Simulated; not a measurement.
Input and command of a calculation (plane waves; scalar-relativistic PAW potentials unless the input names others):

```yaml
crystal:
  lattice:
    - [0.0, 1.863840528, 1.920776028]
    - [1.920776028, 0.0, 1.920776028]
    - [1.920776028, 1.863840528, 0.0]
  atoms:
    - { symbol: Rh, position: [0.0, 0.0, 0.0] }
basis:
  ecutwfc: 420
kpoints:
  mp_grid: { grid: [16, 16, 16] }
hamiltonian:
  xc: pbe
scf:
  occupations: { method: gaussian, width: 5.0 }
  max_iter: 100
output:
  forces: true
  eigenvalues: true
  stress: true
```

```bash
dft run input.yaml --threads 1 --pin off --max-ram 2560MiB --backend cpu --events-out ev --progress --plain --runs-dir out
```

Abridged log:
```
band count auto-derived: 18 (N_el = 17.0; filled up to band 9; 13 by the electrons, moments and atoms)
Pseudopotentials: kind: paw
Pseudopotential: Rh, paw, valence charge 17, recommended cutoff 420 eV (normal)
Functional definition: PBE
Crystal: 1 atom, lattice volume = 13.753 Å³
Basis set: ecut = 420 eV, 275 PW (Γ), exchange–correlation on 36×40×36 points (8 copies of the dense FFT grid, shifted against one another)
Bands: 18, of which v1, the nominal top of the filled ones, is band 9 counted from 1 (8 counted from 0)
Symmetry: 16 space group operations
Space group: I4/mmm (ITA 139), of the structure as read, at distance tolerance 2.4e-5 Å
k-points: 349 of 4096
Initial density: superposition of atomic densities (neutral atoms: chi_scale 0, normalization atom), corrected by the library's trained network
Initial wavefunctions: pseudopotential atomic-orbital guess
Functional: x = pbe(κ = 0.804, μ = 0.21951497), c = pbe(β = 0.06672455)
SCF iter   1: F=—  HF=-6408.820327 eV  |F-HF|=—  |Δ(HF+E_count)|=         —  Δρ=3.31e-2  dr2=5.63e-2  ethr=1.77e-3  ⟨swp⟩=4.0  Hψ=30315  notcnv=0
SCF iter   2: F=—  HF=-6408.805556 eV  |F-HF|=—  |Δ(HF+E_count)|=   1.48e-2  Δρ=1.39e-2  dr2=6.73e-3  ethr=3.31e-4  ⟨swp⟩=2.4  Hψ=11961  notcnv=0
SCF iter   3: F=—  HF=-6408.804241 eV  |F-HF|=—  |Δ(HF+E_count)|=   1.31e-3  Δρ=7.44e-3  dr2=1.03e-3  ethr=3.96e-5  ⟨swp⟩=2.0  Hψ=8028  notcnv=0
SCF iter   4: F=—  HF=-6408.804170 eV  |F-HF|=—  |Δ(HF+E_count)|=   7.10e-5  Δρ=9.04e-4  dr2=1.58e-5  ethr=6.04e-6  ⟨swp⟩=1.0  Hψ=6282  notcnv=0
SCF iter   5: F=—  HF=-6408.804171 eV  |F-HF|=—  |Δ(HF+E_count)|=   8.14e-7  Δρ=4.82e-5  dr2=5.17e-8  ethr=9.30e-8  ⟨swp⟩=2.0  Hψ=6630  notcnv=0
SCF iter   6: F=-6408.804171 eV  HF=-6408.804171 eV  |F-HF|=5.49e-10  |Δ(HF+E_count)|=   9.30e-8  Δρ=3.76e-6  dr2=3.63e-10  ethr=3.04e-10  ⟨swp⟩=2.4  Hψ=22854  notcnv=0
SCF 1 converged in 6 iterations: F = -6408.804171 eV  dr2 = 3.63e-10
SCF converged after 6 iterations
Free energy (F): -6408.804171 eV
Harris-Foulkes:  -6408.804171 eV  (|F-HF|=5.49e-10)
Internal energy: -6399.010126 eV  (E = F + TS)
E sigma→0 (E₀):  -6403.907148 eV
Entropy (-TS):   -9.794045 eV (-9794.045 meV/atom)
Fermi energy:    23.728178 eV
--- Forces (eV/Å), atoms counted from 1 ---
  atom   1  Rh     0.00000000     0.00000000     0.00000000
--- Stress (GPa, compression-positive) ---
       68.752353       0.000000       0.000000
        0.000000      71.472049       0.000000
        0.000000       0.000000      68.752353
  P = ⅓ Tr σ = 69.6589 GPa (696.589 kbar)
```

Problem. What should be changed?

Solution. The fault is a smearing of electronvolts (scf.occupations: {"method": "gaussian", "width": 0.1} → {"method": "gaussian", "width": 5.0}, the first being the value of the sound run). Setting it back cures it. The run converged all the same, with an energy at zero smearing 1.0 eV/atom below the reference's, pressure 69.66 GPa, largest force 0.000 eV/Å, no gap on the mesh, so convergence alone doesn't show that an input is right. A reference run from the same start on usual settings converged with pressure 5.93 GPa, largest force 0.000 eV/Å, no gap on the mesh.

The run took 2.7 s on 1 thread of Intel(R) Xeon(R) Platinum 8488C (Sapphire Rapids), on a shared host, peak memory 0.4 GiB.